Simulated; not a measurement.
## SnSb: convergence with smearing width

Input of the first run (smearing width 0.3 eV); the others differ in this setting and in those tied to it:

input.yaml

```yaml
crystal:
  lattice:
    - [0.0, 3.065, 3.065]
    - [3.065, 0.0, 3.065]
    - [3.065, 3.065, 0.0]
  atoms:
    - { symbol: Sb, position: [0.5, 0.5, 0.5] }
    - { symbol: Sn, position: [0.0, 0.0, 0.0] }
kpoints:
  mp_grid: { grid: [8, 8, 8] }
scf:
  occupations: { method: fermi_dirac, width: 0.3 }
hamiltonian:
  xc: lda
  pseudopotentials: { kind: all_electron, lapw: { basis_error: 0.001 } }
output:
  forces: true
  stress: true
  eigenvalues: true
```

Potentials or basis: all-electron LAPW, scalar-relativistic.

The run is started by

```console
$ dft run input.yaml --threads 1 --pin off --max-ram 3072MiB --backend cpu --events-out ev --progress --plain --runs-dir out
```

Measurements of this composition are mostly on another form, of space group No. 166.

Hardware: 1 thread of Arm Neoverse V2, on a shared host.

Problem. The values tried are 0.3 eV, 0.2 eV, 0.15 eV, 0.1 eV, 0.05 eV, 0.025 eV, 0.01 eV, loosest first. From which on does the pressure stay within 0.1 GPa of the tightest run that finished?

Solution. From 0.05 eV on.

| smearing width | energy less the tightest run, at zero smearing (meV/atom) | pressure (GPa) | SCF cycles | CPU time (s) | peak memory (GiB) |
| --- | --- | --- | --- | --- | --- |
| 0.3 eV | 0.88 | -1.90 | 9 | 8.2 | 0.31 |
| 0.2 eV | 2.38 | -2.20 | 9 | 7.8 | 0.31 |
| 0.15 eV | 2.72 | -2.32 | 9 | 7.5 | 0.31 |
| 0.1 eV | 2.11 | -2.42 | 9 | 7.4 | 0.31 |
| 0.05 eV | 0.51 | -2.49 | 6 | 6.5 | 0.3 |
| 0.025 eV | 0.06 | -2.54 | 6 | 6.6 | 0.3 |
| 0.01 eV | 0.00 | -2.56 | 6 | 6.1 | 0.3 |

Against the tightest run, the energy stays within 1 meV/atom from 0.05 eV on. Narrower smearing needs a denser k mesh, so at a fixed mesh the narrowest width isn't the most accurate. The tightest run that finished is the yardstick and may itself not be fully converged.

Spin-orbit coupling is left out, which matters for the levels of Sb.
